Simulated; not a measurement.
A relaxation computed with an electronic-structure code, from input to last step.

```yaml
crystal:
  lattice:
    - [4.52075, -5.5149, 0.0]
    - [4.52075, 5.5149, 0.0]
    - [0.0, 0.0, 5.41771]
  atoms:
    - { symbol: K, position: [0.3256, 0.6744, 0.25] }
    - { symbol: K, position: [0.6744, 0.3256, 0.75] }
    - { symbol: Fe, position: [0.8488, 0.8488, 0.0], spin: 1.27 }
    - { symbol: Fe, position: [0.1512, 0.1512, 0.5], spin: 1.27 }
    - { symbol: Fe, position: [0.1512, 0.1512, 0.0], spin: 1.27 }
    - { symbol: Fe, position: [0.8488, 0.8488, 0.5], spin: 1.27 }
    - { symbol: S, position: [0.8841, 0.1159, 0.25] }
    - { symbol: S, position: [0.1159, 0.8841, 0.75] }
    - { symbol: S, position: [0.8303, 0.6007, 0.25] }
    - { symbol: S, position: [0.1697, 0.3993, 0.75] }
    - { symbol: S, position: [0.6007, 0.8303, 0.75] }
    - { symbol: S, position: [0.3993, 0.1697, 0.25] }
basis:
  ecutwfc: 420
kpoints:
  mp_grid: { grid: [4, 4, 4] }
hamiltonian:
  xc: pbe
scf:
  occupations: { method: gaussian, width: 0.1 }
  lower_state_search: "off"
output:
  forces: true
  stress: true
  eigenvalues: true
  populations: true
magnetization:
  spin_polarized: true
relax:
  adjacent_minimum: "off"
  f_tol: 0.04
  max_steps: 70
  cell: { stress_tol: 0.4 }
```

```bash
dft run input.yaml --threads 1 --pin off --max-ram 2560MiB --backend cpu --events-out ev --progress --plain --runs-dir out
```

Method: DFT PBE, scalar-relativistic, plane waves, PAW.

Of 6 frames 6 are shown, positions in Å and forces in eV/Å; the SCF threshold varies from step to step. Steps run on the plane waves of an earlier cell, with a Pulay correction in the pressure. The basis is chosen afresh for the last frame, the zero of the energies, and at times for earlier ones too; energy and pressure can step there, also at an unchanged geometry. Where two frames share a geometry here, they differ by under 2 meV/atom and 0.3 GPa.

```xyz
12
Lattice="4.5207 -5.5149 0.0000 4.5207 5.5149 0.0000 0.0000 0.0000 5.4177" Properties=species:S:1:pos:R:3:forces:R:3 pbc="T T T" step=1 free_energy_over_end_meV_per_atom=95.67 pressure_GPa=-7.24
K     4.5207    1.9236    1.3544    0.0000   -0.0347    0.0000
K     4.5207   -1.9236    4.0633    0.0000    0.0347    0.0000
Fe    7.6744    0.0000    0.0000    0.4797    0.0000    0.0000
Fe    1.3671    0.0000    2.7089   -0.4797    0.0000    0.0000
Fe    1.3671    0.0000    0.0000   -0.4797    0.0000    0.0000
Fe    7.6744    0.0000    2.7089    0.4797    0.0000    0.0000
S     4.5207   -4.2365    1.3544    0.0000   -2.0006    0.0000
S     4.5207    4.2365    4.0633    0.0000    2.0006    0.0000
S     6.4692   -1.2662    1.3544    0.8708    1.1497    0.0000
S     2.5723    1.2662    4.0633   -0.8708   -1.1497    0.0000
S     6.4692    1.2662    4.0633    0.8708   -1.1497    0.0000
S     2.5723   -1.2662    1.3544   -0.8708    1.1497    0.0000
12
Lattice="4.5413 -5.5672 0.0000 4.5413 5.5672 0.0000 0.0000 0.0000 5.2491" Properties=species:S:1:pos:R:3:forces:R:3 pbc="T T T" step=2 free_energy_over_end_meV_per_atom=19.27 pressure_GPa=-3.99
K     4.5413    1.9244    1.3123    0.0000   -0.0091    0.0000
K     4.5413   -1.9244    3.9368    0.0000    0.0091    0.0000
Fe    7.7711    0.0000    0.0000    0.2096    0.0000    0.0000
Fe    1.3115    0.0000    2.6246   -0.2096    0.0000    0.0000
Fe    1.3115    0.0000    0.0000   -0.2096    0.0000    0.0000
Fe    7.7711    0.0000    2.6246    0.2096    0.0000    0.0000
S     4.5413   -4.3168    1.3123    0.0000   -1.1370    0.0000
S     4.5413    4.3168    3.9368    0.0000    1.1370    0.0000
S     6.5568   -1.2092    1.3123    0.4608    0.5361    0.0000
S     2.5258    1.2092    3.9368   -0.4608   -0.5361    0.0000
S     6.5568    1.2092    3.9368    0.4608   -0.5361    0.0000
S     2.5258   -1.2092    1.3123   -0.4608    0.5361    0.0000
12
Lattice="4.4663 -5.6488 0.0000 4.4663 5.6488 0.0000 0.0000 0.0000 5.0793" Properties=species:S:1:pos:R:3:forces:R:3 pbc="T T T" step=3 free_energy_over_end_meV_per_atom=6.06 pressure_GPa=2.25
K     4.4663    1.9710    1.2698    0.0000    0.0126    0.0000
K     4.4663   -1.9710    3.8095    0.0000   -0.0126    0.0000
Fe    7.6726    0.0000    0.0000   -0.2006    0.0000    0.0000
Fe    1.2600    0.0000    2.5396    0.2006    0.0000    0.0000
Fe    1.2600    0.0000    0.0000    0.2006    0.0000    0.0000
Fe    7.6726    0.0000    2.5396   -0.2006    0.0000    0.0000
S     4.4663   -4.4587    1.2698    0.0000    0.6074    0.0000
S     4.4663    4.4587    3.8095    0.0000   -0.6074    0.0000
S     6.4738   -1.1707    1.2698   -0.3002   -0.3438    0.0000
S     2.4588    1.1707    3.8095    0.3002    0.3438    0.0000
S     6.4738    1.1707    3.8095   -0.3002    0.3438    0.0000
S     2.4588   -1.1707    1.2698    0.3002   -0.3438    0.0000
12
Lattice="4.4478 -5.6064 0.0000 4.4478 5.6064 0.0000 0.0000 0.0000 5.1492" Properties=species:S:1:pos:R:3:forces:R:3 pbc="T T T" step=4 free_energy_over_end_meV_per_atom=-0.04 pressure_GPa=-0.01
K     4.4478    1.9698    1.2873    0.0000   -0.0035    0.0000
K     4.4478   -1.9698    3.8619    0.0000    0.0035    0.0000
Fe    7.6135    0.0000    0.0000    0.0066    0.0000    0.0000
Fe    1.2822    0.0000    2.5746   -0.0066    0.0000    0.0000
Fe    1.2822    0.0000    0.0000   -0.0066    0.0000    0.0000
Fe    7.6135    0.0000    2.5746    0.0066    0.0000    0.0000
S     4.4478   -4.4112    1.2873    0.0000    0.0836    0.0000
S     4.4478    4.4112    3.8619    0.0000   -0.0836    0.0000
S     6.4167   -1.1884    1.2873   -0.0202    0.0027    0.0000
S     2.4790    1.1884    3.8619    0.0202   -0.0027    0.0000
S     6.4167    1.1884    3.8619   -0.0202   -0.0027    0.0000
S     2.4790   -1.1884    1.2873    0.0202    0.0027    0.0000
12
Lattice="4.4393 -5.6069 0.0000 4.4393 5.6069 0.0000 0.0000 0.0000 5.1447" Properties=species:S:1:pos:R:3:forces:R:3 pbc="T T T" step=5 free_energy_over_end_meV_per_atom=-0.14 pressure_GPa=-0.03
K     4.4393    1.9710    1.2862    0.0000   -0.0029    0.0000
K     4.4393   -1.9710    3.8585    0.0000    0.0029    0.0000
Fe    7.5984    0.0000    0.0000    0.0010    0.0000    0.0000
Fe    1.2803    0.0000    2.5724   -0.0010    0.0000    0.0000
Fe    1.2803    0.0000    0.0000   -0.0010    0.0000    0.0000
Fe    7.5984    0.0000    2.5724    0.0010    0.0000    0.0000
S     4.4393   -4.4044    1.2862    0.0000    0.0018    0.0000
S     4.4393    4.4044    3.8585    0.0000   -0.0018    0.0000
S     6.3982   -1.1865    1.2862    0.0009    0.0082    0.0000
S     2.4804    1.1865    3.8585   -0.0009   -0.0082    0.0000
S     6.3982    1.1865    3.8585    0.0009   -0.0082    0.0000
S     2.4804   -1.1865    1.2862   -0.0009    0.0082    0.0000
12
Lattice="4.4393 -5.6069 0.0000 4.4393 5.6069 0.0000 0.0000 0.0000 5.1447" Properties=species:S:1:pos:R:3:forces:R:3 pbc="T T T" step=6 free_energy_over_end_meV_per_atom=0.00 pressure_GPa=-0.02
K     4.4393    1.9710    1.2862    0.0000   -0.0028    0.0000
K     4.4393   -1.9710    3.8585    0.0000    0.0028    0.0000
Fe    7.5984    0.0000    0.0000    0.0010    0.0000    0.0000
Fe    1.2803    0.0000    2.5724   -0.0010    0.0000    0.0000
Fe    1.2803    0.0000    0.0000   -0.0010    0.0000    0.0000
Fe    7.5984    0.0000    2.5724    0.0010    0.0000    0.0000
S     4.4393   -4.4044    1.2862    0.0000    0.0022    0.0000
S     4.4393    4.4044    3.8585    0.0000   -0.0022    0.0000
S     6.3982   -1.1865    1.2862    0.0008    0.0079    0.0000
S     2.4804    1.1865    3.8585   -0.0008   -0.0079    0.0000
S     6.3982    1.1865    3.8585    0.0008   -0.0079    0.0000
S     2.4804   -1.1865    1.2862   -0.0008    0.0079    0.0000
```

The run took 9.6 min on 1 thread of Arm Neoverse V1, on a shared host, peak memory 0.94 GiB.

The state reached may not be the lowest one. The k mesh is coarse. Moments started parallel, and an antiferromagnetic order may lie lower.